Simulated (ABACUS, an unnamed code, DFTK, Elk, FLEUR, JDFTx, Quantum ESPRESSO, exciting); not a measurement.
## LiH: 9 runs at one level of theory

```
Li H
1.0
     0.00000    2.03675    2.03675
     2.03675    0.00000    2.03675
     2.03675    2.03675    0.00000
Li H
1 1
Cartesian
  0.0000 0.0000 0.0000
  2.0368 2.0368 2.0368
```

Alike in all runs: task equation of state; functional PBE; k mesh 11 × 11 × 11; occupations fermi-dirac, width 0.05 eV; no spin polarisation; no spin-orbit coupling.

```tsv
program and potentials	plane-wave cutoff (eV)	notes	equilibrium volume (Å³/atom)	bulk modulus (GPa)
DFTK, PseudoDojo SR PBE 0.4.1 standard (PBE)	1007	-	8.04	36.3
unnamed code, all-electron LAPW, scalar-relativistic	-	-	8.04	36.2
ABACUS, PseudoDojo NC SR 0.4.1 PBE standard, plane waves	1007	-	8.04	36.3
unnamed code, unnamed-code PAW (earlier soft set)	420	-	?	?
FLEUR, all-electron, FLAPW	-	-	8.04	35.9
JDFTx, PseudoDojo-SR-PBE-0.5-standard	1007	-	8.04	36.3
Quantum ESPRESSO, SSSP 1.3 efficiency PBE	816	-	8.04	36.2
exciting, all-electron LAPW+lo, shipped species files, valence relativity zora	-	-	8.05	37.1
Elk, all-electron APW+lo, large basis	-	-	8.04	36.1
```

Task: Estimate from the other rows what the run with the unnamed code, unnamed-code PAW (earlier soft set) gave.

Result: Equilibrium volume 8.05 Å³/atom; bulk modulus 36.4 GPa. The other rows, which needn't bracket it: equilibrium volume 8.04 to 8.05; bulk modulus 35.9 to 37.1.

The unnamed code was a development build. Quantum ESPRESSO was version 7.5.
